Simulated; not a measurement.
# Mo2C — field gradients at the nuclei

The cell is a structure deposited in the COD, ions relaxed with PBE at fixed cell.

```cif
data_Mo2C
_symmetry_space_group_name_H-M 'Pbcn'
_symmetry_Int_Tables_number 60
_cell_length_a 4.7350
_cell_length_b 6.0250
_cell_length_c 5.2100
_cell_angle_alpha 90.000
_cell_angle_beta 90.000
_cell_angle_gamma 90.000
loop_
_atom_site_label
_atom_site_type_symbol
_atom_site_symmetry_multiplicity
_atom_site_Wyckoff_symbol
_atom_site_fract_x
_atom_site_fract_y
_atom_site_fract_z
Mo Mo 8 d 0.2461 0.1227 0.0794
C C 4 c 0.0000 0.3773 0.2500
```

One atom of each set is listed.

Method: Kohn–Sham DFT, PBE, plane waves and PAW (field gradients read without the response of the frozen cores, which leaves them typically 4 to 6 % off), with spin–orbit coupling, 420 eV cutoff, Γ-centred 7×6×7 k-points, Fermi–Dirac smearing 0.05 eV.

V_zz is the principal component of the electric field gradient with the largest magnitude, η = (V_xx − V_yy)/V_zz and C_Q = eQV_zz/h.

Mo-97: I = 5/2, Q = 255.0 mb. Q values from Pyykkö, Mol. Phys. 116, 1328 (2018).

(1) Give the quadrupolar parameters of the distinct sites.

Answers

(1) 

| site | atoms | first shell | V_xx, V_yy, V_zz (10²¹ V/m²) | η | C_Q (MHz) |
| --- | --- | --- | --- | --- | --- |
| Mo | 8 | 3 C at 2.10–2.12 Å | 1.28, 4.95, -6.23 | 0.59 | -38.4 |
| C | 4 | 6 Mo at 2.10–2.12 Å | 0.020, 0.21, -0.23 | 0.82 | – |

C has no stable isotope with a ground-state quadrupole moment in the table, so no C_Q is given.

With no gap above 0.1 eV, as in a metal, the gradients converge slowly in k; expect changes of a tenth or more on a denser mesh.

Hardware: 1 thread of Intel Xeon 6975P-C (Granite Rapids) (x86_64; 16 cores open to the job, memory cap 3.0 GiB, no GPU), a shared host with a load of 0.1 a core. Wall time 3.5 min, CPU time 3.5 min, peak memory 2.1 GiB.
